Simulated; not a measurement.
## MgAu under changes of volume

One of the cells (17.307 Å³/atom); the others are scaled copies at fixed shape and fractional positions:

```
Au Mg
1.0
     3.25900    0.00000    0.00000
     0.00000    3.25900    0.00000
     0.00000    0.00000    3.25900
Au Mg
1 1
Direct
  0.00000 0.00000 0.00000
  0.50000 0.50000 0.50000
```

```yaml
Program: an electronic-structure code
Functional: PBEsol
Potentials_or_basis: built-in PAW
Cutoff: "420 eV (not typed: the program's choice for these potentials)"
k_mesh: 8 × 8 × 8
Occupations: fermi-dirac, width 0.05 eV
Spin: no spin polarisation
```

| volume (Å³/atom) | energy over the lowest point (meV/atom) | pressure (GPa) |
| --- | --- | --- |
| 16.269 | ? | ? |
| 16.615 | 9.55 | 4.4 |
| 16.961 | 2.52 | 2.2 |
| 17.307 | 0.00 | 0.3 |
| 17.653 | 1.47 | -1.5 |
| 17.999 | 6.46 | -3.0 |
| 18.345 | 14.56 | -4.4 |

**Question.** What does the run at 16.269 Å³/atom give?

**Answer.** Energy over the lowest point 21.68 meV/atom; pressure 6.9 GPa.

Worked out: A Birch-Murnaghan fit of order 3 (a polynomial in V^(-2/3)) to the other rows has its minimum at 17.35 Å³/atom with B0 = V·E''(V) = 91 GPa and B' = 5.2. It gives 21.69 meV/atom at 16.269 Å³/atom, against the run's 21.68, and -dE/dV = 6.9 GPa, against 6.9.

Energies are extrapolated to zero smearing.

Caveats: the PAW data sets come from PBE, with cores solved anew for the run's functional, which leaves a small shift of forces and pressure.

Timing: 7 timed runs behind this (PBEsol single point; inputs of 2 atoms) took 0.95 to 1.3 s of wall time each (median 1 s), on 2 threads of Arm Neoverse V1. Launch command: `dft run input.yaml --threads 2 --pin off --max-ram 5632MiB --backend cpu --events-out ev --progress --plain --runs-dir out`. The hosts were shared with other jobs. The program was a development build.
